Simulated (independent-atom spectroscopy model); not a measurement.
## GaFe₃N: ion backscattering

Material: GaFe₃N, density 8.049 g/cm³ (from a DFT-relaxed cell). Calculated for a thin film: kinematic factor at the mean atomic weight, Rutherford cross section in the laboratory frame with L'Ecuyer screening, area = atoms × cross section. Energy loss, isotope splitting and nuclear resonances are left out, resolution is ideal, and atoms about as light as the ion give no peak.

Conditions: 0.2 MeV ¹H ions, scattering angle 165°.

```
energy (keV)  assignment  relative intensity  kinematic factor  cross section (b/sr)
       150.7           N                 2.4            0.7533                  1.62
       186.3          Fe               100.0            0.9315                  22.2
       189.0          Ga                47.2            0.9448                  31.4
```

Task: How do the shares of the listed intensity compare with the atomic fractions?

Result: Fe: 66.9 % of the intensity, 60.0 % of the atoms; Ga: 31.5 % of the intensity, 20.0 % of the atoms; N: 1.6 % of the intensity, 20.0 % of the atoms. The Rutherford cross section grows roughly as Z².
